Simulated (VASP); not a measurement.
Crystal: GdAg.

```xyz
2
Lattice="3.6530 0.0000 0.0000 0.0000 3.6530 0.0000 0.0000 0.0000 3.6530" Properties=species:S:1:pos:R:3 pbc="T T T"
Gd    1.8265    1.8265    1.8265
Ag    0.0000    0.0000    0.0000
```

- Program: VASP 6.6.1
- Task: single point
- Functional: PBE
- Potentials or basis: VASP PAW PBE potentials, release 64 (Gd, Ag)
- Cutoff: 520 eV
- k mesh: 7 × 7 × 7
- Occupations: fermi-dirac, width 0.05 eV
- Spin: collinear spin, ferromagnetic start
- Starting moments: [7.0, 0.0] μB

On this cell: pressure 1.6 GPa; largest force zero by symmetry; net moment 7.32 μB per cell; site moments Gd +6.85; Ag +0.03 μB; band gap on the k mesh none (metal or under the smearing width).

The same run follows on a disturbed copy (atoms moved at random, drawn with an rms of 0.05 Å):

```xyz
2
Lattice="3.6530 0.0000 0.0000 0.0000 3.6530 0.0000 0.0000 0.0000 3.6530" Properties=species:S:1:pos:R:3 pbc="T T T"
Gd    1.7884    1.8123    1.8370
Ag    0.0621   -0.0132   -0.0213
```

What changes?

The energy (extrapolated to zero smearing) moves by +7.4 meV/atom; pressure 1.8 GPa; largest force 0.281 eV/Å; net moment 7.32 μB per cell; site moments Gd +6.85; Ag +0.03 μB; band gap on the k mesh none (metal or under the smearing width).

Forces in eV/Å, atoms in the order of the input:
```
Gd   0.267  0.003 -0.087
Ag  -0.267 -0.003  0.087
```

Stress tensor (GPa, compression positive):
```
 1.69  0.00 -0.10
 0.00  1.84  0.00
-0.10  0.00  1.82
```

Caveats: spin-orbit coupling is left out, which moves the levels of the heavy elements; without U or exact exchange the f levels are misplaced, which can shift volumes.

Of two timed runs behind this (PBE single point; inputs of 2 atoms), the shorter took 2.3 min of wall time and the longer 13 min, on one MPI rank of Intel Xeon Platinum 8375C (Ice Lake). Launch command: `mpirun -np 1 vasp_std > vasp.out`. The hosts were shared with other jobs, which can slow a run.
